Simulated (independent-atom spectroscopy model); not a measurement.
Neutron scattering length density of Li₂GePbS₄

Material: Li₂GePbS₄, density 4.245 g/cm³ (from a cell in the Crystallography Open Database). Calculated from tabulated bound coherent scattering lengths (real part) and cross sections, with absorption scaled as 1/v; nuclear scattering only.

Wavelength 0.5 Å.

| Quantity | Value |
| --- | --- |
| Scattering length density | 1.53 × 10⁻⁶ Å⁻² |
| Critical q | 0.00876 Å⁻¹ |
| Absorption coefficient | 0.245 cm⁻¹ |
| Incoherent coefficient | 0.0124 cm⁻¹ |
| N × coherent cross section (no crystal structure) | 0.149 cm⁻¹ |
| 1/e length, absorption and incoherent | 38.8 mm |
| X-ray scattering length density at Cu Kα (rₑNΣf₁, Henke) | 30.8 × 10⁻⁶ Å⁻² |
